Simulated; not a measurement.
**InPd: the effect of functional**

InPd:

```xyz
2
Lattice="3.2499 0.0000 0.0000 0.0000 3.2499 0.0000 0.0000 0.0000 3.2499" Properties=species:S:1:pos:R:3 pbc="T T T"
In    0.0000    0.0000    0.0000
Pd    1.6250    1.6250    1.6250
```

The cell comes from a database or a generator and needn't be the stable form of this composition.

The cell isn't the ideal one: volume scaled by 0.98.

Alike in all runs:

| Item | Value |
| --- | --- |
| Program | unnamed code |
| Task | single point |
| Potentials or basis | all-electron LAPW, scalar-relativistic |
| Cutoff | 254 eV (chosen from the basis error) |
| Basis error allowed | 0.001 eV/atom |
| k mesh | 8 × 8 × 8 |
| Occupations | fermi-dirac, width 0.05 eV |
| Spin | no spin polarisation |

```csv
functional,pressure (GPa)
LDA,-4.6
PBEsol,?
r2SCAN,2.3
```

Problem. What does the run with functional PBEsol give?

Solution. Pressure -0.4 GPa.

Runs at the PBE level aren't shown here.

Wall times with 2 atoms in the input: LDA single point, 19 s; PBEsol single point, 20 s; r2SCAN single point, 26 s. They ran on one thread of Arm Neoverse N1. This isn't a like-for-like benchmark. The hosts were shared, and the program was a development build.
